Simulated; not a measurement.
A plane-wave DFT run (scalar-relativistic PAW potentials unless the input names others): input and command.

```yaml
crystal:
  lattice:
    - [5.0727063672, 0.0, 0.0]
    - [0.0, 5.0727063672, 0.0]
    - [0.0, 0.0, 7.0786727036]
  atoms:
    - { symbol: Si, position: [0.7970498533, 0.7970498533, 0.5], spin: 2.0 }
    - { symbol: Si, position: [0.7029501467, 0.2970498533, 0.25] }
    - { symbol: Si, position: [0.2029501467, 0.2029501467, 0.0] }
    - { symbol: Si, position: [0.2970498533, 0.7029501467, 0.75] }
    - { symbol: O, position: [0.2596435276, 0.4013848244, 0.8238380858] }
    - { symbol: O, position: [0.0986151756, 0.7596435276, 0.5738380858] }
    - { symbol: O, position: [0.7403564724, 0.5986151756, 0.3238380858] }
    - { symbol: O, position: [0.9013848244, 0.2403564724, 0.0738380858] }
    - { symbol: O, position: [0.7596435276, 0.0986151756, 0.4261619142] }
    - { symbol: O, position: [0.5986151756, 0.7403564724, 0.6761619142] }
    - { symbol: O, position: [0.2403564724, 0.9013848244, 0.9261619142] }
    - { symbol: O, position: [0.4013848244, 0.2596435276, 0.1761619142] }
basis:
  ecutwfc: 500
kpoints:
  mp_grid: { grid: [6, 6, 4] }
hamiltonian:
  xc: r2scan
scf:
  occupations: { method: gaussian, width: 0.02 }
  max_iter: 80
output:
  forces: true
  eigenvalues: true
  stress: true
relax:
  adjacent_minimum: "off"
  f_tol: 0.01
  max_steps: 30
  cell: { stress_tol: 0.1, fix: [volume] }
```

```bash
dft run input.yaml --threads 2 --pin off --max-ram 5120MiB --backend cpu --events-out ev --progress --plain --runs-dir out
```

Question: Will this input run?

Answer: The program refuses it, because of a moment without spin polarisation (crystal.atoms[0].spin: not typed → 2.0). Without that key it is accepted.

Abridged log:
```
Error: inconsistent input (magnetization.spin_polarized): false but per-atom `spin:`, `per_species`, `initial_magnetization`, `magnetic_field`, or `spin_locking` is set
```